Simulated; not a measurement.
# GaN: from supercell energies to defect levels (C on the N site)

The calculation used DFT PBE, scalar-relativistic, plane waves, PAW. (420 eV cutoff, 3×3×3 k-mesh, Gaussian smearing of 0.01 eV, collinear spin in charge 0 alone)

Host crystal, relaxed:

```cif
data_structure
_symmetry_space_group_name_H-M 'P 1'
_symmetry_Int_Tables_number 1
_cell_length_a 3.2163
_cell_length_b 3.2163
_cell_length_c 3.2163
_cell_angle_alpha 60.000
_cell_angle_beta 60.000
_cell_angle_gamma 60.000
_cell_volume 23.53
loop_
_atom_site_label
_atom_site_type_symbol
_atom_site_fract_x
_atom_site_fract_y
_atom_site_fract_z
_atom_site_occupancy
Ga1 Ga 0.00000 0.00000 0.00000 1
N1 N 0.75000 0.75000 0.75000 1
```

The C on the N site was set at (0.750, 0.750, 0.750) of the host cell, in a supercell of 16 sites (188 Å³), relaxed at fixed cell in each charge q. The host's Kohn–Sham gap is 1.54 eV and its static dielectric constant 11.0 (mean). For each charge: the supercell's free energy over the neutral one with q electrons exchanged at the valence band top, F(q) − F(0) + qE_v; the image-charge term; and the term that aligns the potential far from the defect with the host's.

```csv
q,F(q) − F(0) + qE_v (eV),image charge (eV),alignment (eV)
+1,-0.012,0.330,-0.287
0,0.000,0.000,0.000
-1,0.425,0.330,-0.017
```

Question: Add the terms and find the levels between neighbouring charges, ε(q/q′) = [A(q′) − A(q)]/(q − q′), with and without the two corrections.

Answer: A(q): 0.031 eV for +1, 0.000 eV for 0, 0.737 eV for -1.
| level | corrected (eV over E_v) | uncorrected (eV) |
| --- | --- | --- |
| (+1/0) | -0.03 | 0.01 |
| (0/-1) | 0.74 | 0.42 |

As a check, a point charge in a simple cubic cell of this volume has q²αe²/(2εL) = 0.324 q² eV (e² = 14.40 eV Å, α = 2.837, L = 5.73 Å); the shape of the real cell can change it somewhat. The term grows as q², so it pushes donor levels down and acceptor levels up. The program doubts the alignment for q = +1, -1, so levels beside it are uncertain by about that term.

Question: Which of these charges is lowest with the Fermi level at the valence band top, at mid-gap and at the conduction band bottom?

Answer: The line A(q) + qE_F that lies lowest gives the charge: 0 at E_F = 0.00 eV, -1 at E_F = 0.77 eV, -1 at E_F = 1.54 eV. (+1/0) falls outside this Kohn–Sham gap, so the change of charge isn't reached within it; the real gap is usually wider and may hold a localised level, while a level that comes from a carrier in the host's bands only marks the band edge and moves with it. In charge +1, 0 the cell has partly filled levels, from a carrier spread over the host's bands, a defect level that the small cell broadens into a band, or a degenerate defect level that the symmetric start can't split, so the levels beside it are doubtful. In charge +1 the extra carrier may sit in the host's bands, sampled away from their edge; a term of -0.03 eV would put the level beside it at that edge (it also undoes corrections that don't apply to a spread carrier) and isn't included above. Charges beyond those computed could lie lower near the band edges.

Question: The neutral defect forms at 3.27 eV with atoms taken from and returned to the elements. What are the formation energies at those three Fermi levels, and what share of sites would hold the defect at 1200 K with E_F at mid-gap, if the host still stood at that temperature?

Answer: E_f = E_f(0) + A(q) + qE_F = 3.27, 3.23, 2.46 eV. In the dilute limit the share is exp(−E_f/k_BT) = exp(−3.233/0.1034) = 2.6×10⁻¹⁴, leaving out degeneracy and vibrational entropy. Both elements stand at their elemental potentials, a limit that the host or competing compounds often put out of reach. The small cell and the narrow Kohn–Sham gap leave errors of tenths of an eV or more, which change the share by orders of magnitude.

This zinc-blende form isn't the usual stable structure of the compound.

Time and hardware: 7 of the runs behind this (inputs of 2 to 16 atoms) needed 2.4 to 28 s of wall time each (median 8.9 s), on 1 to 4 threads of Arm Neoverse V1 or Arm Neoverse V2 (where recorded). For example: PBE single point, 2.4 s on 4 threads; PBE relaxation (3 runs), 8.9 to 11 s each on 4 threads. Each time covers all that its run computed. Some machines were shared, so the times are rough. The program was a development build.
